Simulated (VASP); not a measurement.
# KNbO3: relaxation of cell and atoms with revPBE

KNbO3:

```
Nb K O
1.0
     4.02918    0.00000    0.00000
     0.00000    4.02918    0.00000
     0.00000    0.00000    4.02918
Nb K O
1 1 3
Direct
  0.50000 0.50000 0.50000
  0.00000 0.00000 0.00000
  0.50000 0.50000 0.00000
  0.50000 0.00000 0.50000
  0.00000 0.50000 0.50000
```

Measurements of this composition are mostly on another form, of space group No. 38.

```json
{"Program": "VASP 6.6.1", "Task": "relaxation of cell and atoms", "Functional": "revPBE", "Potentials or basis": "VASP PAW PBE potentials, release 64 (Nb_sv, K_sv, O)", "Cutoff": "600 eV", "k mesh": "5 × 5 × 5", "Occupations": "fermi-dirac, width 0.05 eV", "Spin": "no spin polarisation", "Further INCAR settings": "ALGO = Normal; EDIFF = 1e-07; IBRION = 2; EDIFFG = -0.005; NSW = 40; ISIF = 3"}
```

| Property | Result |
| --- | --- |
| Relaxed volume | 13.26 Å³/atom |
| Relaxed cell | a = 4.048 Å, b = 4.048 Å, c = 4.048 Å, α = 90.00°, β = 90.00°, γ = 90.00° |
| Space group after relaxing (to 0.05 Å) | Pm-3m (No. 221) |
| Energy gained by relaxing | 1.3 meV/atom |
| Ionic steps | 3 |
| Pressure after relaxing | 0.0 GPa |
| Band gap on the k mesh | 1.60 eV, indirect (least direct gap 2.15 eV) |

Step by step:
```tsv
step	energy change (eV)	largest force (eV/Å)	pressure (GPa)	volume (Å³)
1	0.0000	0.0000	2.35	65.41
2	0.0000	0.0000	-2.22	67.25
3	-0.0066	0.0000	0.00	66.32
```

Final structure:
```
CELL_PARAMETERS angstrom
4.04777 0.00000 0.00000
0.00000 4.04777 0.00000
0.00000 0.00000 4.04777
ATOMIC_POSITIONS crystal
Nb 0.50000 0.50000 0.50000
K 0.00000 0.00000 0.00000
O 0.50000 0.50000 0.00000
O 0.50000 0.00000 0.50000
O 0.00000 0.50000 0.50000
```

Levels at points of the mesh, in eV from the valence-band top:
```csv
k point,band 17,band 18,band 19,band 20,band 21,band 22,band 23,band 24
"(0.00, 0.00, 0.00)",-0.90,-0.55,-0.55,-0.55,1.60,1.60,1.60,5.10
```

Wall time 38 s on 1 thread of Intel(R) Xeon(R) Platinum 8488C (Sapphire Rapids), with other jobs on the host, peak memory 0.19 GiB.

Caveat: the PAW data sets were made with another functional, which shifts forces and pressure a little; an odd mesh through Γ misses points on the zone boundary, where band edges often lie.
